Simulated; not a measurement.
Sb2Au:

```
CELL_PARAMETERS angstrom
0.00000 3.32800 3.32800
3.32800 0.00000 3.32800
3.32800 3.32800 0.00000
ATOMIC_POSITIONS crystal
Au 0.00000 0.00000 0.00000
Sb 0.75000 0.75000 0.75000
Sb 0.25000 0.25000 0.25000
```

Base run:

```yaml
Program: an electronic-structure code
Functional: r2SCAN
Potentials_or_basis: built-in PAW
Cutoff: "500 eV (not typed: the program's choice for these potentials)"
k_mesh: 7 × 7 × 7
Occupations: fermi-dirac, width 0.05 eV
Spin: no spin polarisation
```

Its results: band gap on the k mesh none (metal or under the smearing width); pressure 7.8 GPa.

Question: The run is repeated on the same cell with these changes: hubbard terms from none to Au d U = 2 eV; hubbard projectors from none to ortho-atomic (the default). What comes out?

Answer: Band gap on the k mesh none (metal or under the smearing width); pressure 8.3 GPa.

Caveats: the PAW data sets come from PBE, with cores solved anew for the run's functional, which leaves a small shift of forces and pressure; the density of states is complete only up to the lowest level of the last band computed; U without spin polarisation on a metal has little footing (some runs); the U is typed as a test and isn't derived for this compound (some runs).

Cost: of two timed runs behind this (inputs of 3 atoms), the shorter took 6.9 s of wall time and the longer 8.3 s, on 2 threads of Arm Neoverse V2. Launch command: `dft run input.yaml --threads 2 --pin off --max-ram 5632MiB --backend cpu --events-out ev --progress --plain --runs-dir out`. The hosts were shared, and the program was a development build.
